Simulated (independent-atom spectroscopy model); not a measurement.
**TlBiSe₂: microprobe k-ratios**

Material: TlBiSe₂, density 7.875 g/cm³ (from a DFT-relaxed cell). k-ratios are calculated against notional pure-element standards by Monte Carlo with 8000 tracks; absorption is included, secondary fluorescence is not, and H to Be give no line.

Beam 25 keV at normal incidence, take-off angle 52.5°.

```
 line  mass share (%)  k-ratio  k / mass fraction  escaping fraction  mean depth (nm)
Tl Mα            35.8    0.292               0.82               0.55              530
Bi Mα            36.6    0.290               0.79               0.55              530
Se Lα            27.6    0.188               0.68               0.38              550
```

Run: 0.96 s of CPU time on 1 thread of Intel(R) Xeon(R) Processor @ 2.60GHz (shared host), peak memory 0.87 GiB. The time includes the standards where they had not yet been cached.
